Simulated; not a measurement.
IrO2:

```
CELL_PARAMETERS angstrom
4.90337 0.00000 0.00000
0.00000 4.90337 0.00000
0.00000 0.00000 4.90337
ATOMIC_POSITIONS crystal
Ir 0.00000 0.00000 0.00000
Ir 0.00000 0.50000 0.50000
Ir 0.50000 0.00000 0.50000
Ir 0.50000 0.50000 0.00000
O 0.34987 0.34987 0.34987
O 0.65013 0.84987 0.15013
O 0.15013 0.65013 0.84987
O 0.84987 0.15013 0.65013
O 0.65013 0.65013 0.65013
O 0.34987 0.15013 0.84987
O 0.84987 0.34987 0.15013
O 0.15013 0.84987 0.34987
```

Measurements of this composition are mostly on another form, of space group No. 136.

Base run:

| Property | Result |
| --- | --- |
| Program | unnamed code |
| Functional | LDA |
| Potentials or basis | built-in PAW |
| Cutoff | 420 eV (not typed: the program's choice for these potentials) |
| k mesh | 6 × 6 × 6 |
| Occupations | fermi-dirac, width 0.05 eV |
| Spin | no spin polarisation |

Its results: band gap on the k mesh none (metal or under the smearing width); pressure -15.3 GPa; largest force 0.119 eV/Å.

Problem. The run is repeated on the same cell with these changes: functional from LDA to revPBE. What comes out?

Solution. Band gap on the k mesh none (metal or under the smearing width); pressure 7.0 GPa; largest force 0.026 eV/Å.

revPBE binds less tightly than LDA, so the same cell stands under more pressure.

Caveats: spin-orbit coupling is left out, which moves the levels of the heavy elements; the PAW data sets come from PBE, with cores solved anew for the run's functional, which leaves a small shift of forces and pressure; so large a pressure means that the cell lies far from this level's equilibrium, or that cutoff or potentials fall short (some runs).

Wall-clock times with 12 atoms in the input: LDA band structure, 7.8 s on 4 threads of Intel Xeon Platinum 8259CL (Skylake/Cascade Lake); revPBE band structure, 9.8 s on 4 threads of AMD EPYC 7R43 (Zen 3). Launch command: `dft run input.yaml --threads 4 --pin off --max-ram 11264MiB --backend cpu --events-out ev --progress --plain --runs-dir out`. This isn't a like-for-like benchmark. The hosts were shared, so the times are rough. The program was a development build.
